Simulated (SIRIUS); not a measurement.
Crystal: CaCl2.

```xyz
6
Lattice="6.4052 0.0000 0.0000 0.0000 6.4052 0.0000 0.0000 0.0000 4.1843" Properties=species:S:1:pos:R:3 pbc="T T T"
Ca    0.0000    0.0000    0.0000
Ca    3.2026    3.2026    2.0922
Cl    1.2605    5.1447    2.0922
Cl    1.9421    1.9421    0.0000
Cl    5.1447    1.2605    2.0922
Cl    4.4631    4.4631    0.0000
```

The cell comes from a database or a generator and needn't be the stable form of this composition.

Base run:

- Program: SIRIUS 7.12.0
- Functional: LDA
- Potentials or basis: all-electron FP-LAPW
- Cutoff: 158 eV
- Basis: apw+lo standard
- k mesh: 4 × 4 × 7
- Occupations: fermi-dirac, width 0.05 eV
- Spin: no spin polarisation

Its results: band gap on the k mesh 5.05 eV, direct; largest force 0.082 eV/Å.

Q: The run is repeated on the same cell with these changes: functional from LDA to PBEsol. What comes out?

A: Band gap on the k mesh 5.23 eV, direct; largest force 0.053 eV/Å.

Wall time of the runs with 6 atoms in the input: LDA band structure, 8.6 min; PBEsol band structure, 9.5 min. They ran on one thread of Arm Neoverse V1. Each time covers all that its run computed. The hosts were shared with other jobs, which can slow a run.
